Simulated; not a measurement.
# LaAl2Ge2 (P-3m1): equation of state

The task here is to estimate one member of a computed series from the others.

Program: an electronic-structure code. Level of theory: DFT HSE06, scalar-relativistic, plane waves, PAW. These are calculated values, not measurements.

### The starting structure

Symmetry: P-3m1, No. 164, trigonal system. The conventional cell has a = 4.307 Å, b = 4.307 Å, c = 7.002 Å, α = 90.00°, β = 90.00°, γ = 120.00°. La (site symmetry -3m) has 6 Ge at 3.13 Å and 6 Al at 3.55 Å as nearest neighbours. Al (site symmetry 3m) has 4 Ge at 2.57 Å as nearest neighbours. Ge (site symmetry 3m) has 4 Al at 2.57 Å as nearest neighbours.

Structure file:

```
La Al Ge
1.0
     4.30734    0.00000    0.00000
    -2.15367    3.73027    0.00000
     0.00000    0.00000    7.00231
La Al Ge
1 2 2
Direct
  0.00000 0.00000 0.00000
  0.33333 0.66667 0.63805
  0.66667 0.33333 0.36195
  0.33333 0.66667 0.27115
  0.66667 0.33333 0.72885
```

This cell comes from an earlier session at HSE06: 22.502 Å³/atom at -0.07 GPa, on a 6×6×4 mesh.

Volume factors to run: 0.980, 1.020, 0.960, 1.040.

The first run:

Input file input.yaml:

```yaml
crystal:
  lattice:
    - [4.278432318, 0.0, 0.0]
    - [-2.139216159, 3.7052310757, 0.0]
    - [0.0, 0.0, 6.9553098564]
  atoms:
    - { symbol: La, position: [0.0, 0.0, 0.0] }
    - { symbol: Al, position: [0.3333333333, 0.6666666667, 0.638046732] }
    - { symbol: Al, position: [0.6666666667, 0.3333333333, 0.361953268] }
    - { symbol: Ge, position: [0.3333333333, 0.6666666667, 0.2711476435] }
    - { symbol: Ge, position: [0.6666666667, 0.3333333333, 0.7288523565] }
basis:
  ecutwfc: 420
  ecutrho_ratio: 4
kpoints:
  mp_grid: { grid: [6, 6, 4] }
hamiltonian:
  xc: hse06
scf:
  occupations: { method: gaussian, width: 0.05 }
output:
  forces: true
  stress: true
  eigenvalues: true
relax:
  f_tol: 0.01
  max_steps: 40
  cell: { stress_tol: 0.1, fix: [volume] }
```

On the command line:

```sh
$ dft run input.yaml --threads 4 --pin off --max-ram 8192MiB --backend cpu --events-out ev --progress --plain --runs-dir out
```

Steps of the session up to this table: At 0.980 of the relaxed volume; Volume × 1.020; At 0.960 of the relaxed volume; Volume × 1.040.

One of the session's tables, all rows but one given; the rest of the session is left out.

It belongs to the step «The fit». 

| volume (Å³/atom) | energy (meV/atom) | pressure (GPa) |
| --- | --- | --- |
| 21.602 | 8.65 | 3.21 |
| 22.052 | ? | ? |
| 22.502 | 0.00 | -0.07 |
| 22.952 | 2.18 | -1.46 |
| 23.402 | 8.09 | -2.73 |

**Question.** Estimate the row for volume (Å³/atom) = 22.052.

Worked estimate for «energy (meV/atom)». A straight line through the neighbours (21.602, 8.65) and (22.502, 0.00) gives 8.65 + (0.00 − 8.65) × (22.052 − 21.602) / (22.502 − 21.602) = 4.33; a parabola fitted to 3 rows on both sides gives 2.16.

The run gave: energy (meV/atom): 1.98; pressure (GPa): 1.49. In «energy (meV/atom)» the line misses by +2.35 and the parabola by +0.18.

To keep in mind: The program warned that the SCF threshold is loose for the stress of this hybrid run. For a metal under a hybrid functional this mesh is coarse. Warnings in the runs' records: filled band counts differ across k points, stress scf threshold loose, stress exchange threshold loose.

Wall times with 5 atoms in the input, where recorded: HSE06 fixed-volume relaxation (4 runs), 2.6 to 3.9 min each; HSE06 single point, 8.6 min. They ran on 4 threads of Arm Neoverse V1. This isn't a like-for-like benchmark. The hosts were shared, and the program was a development build.
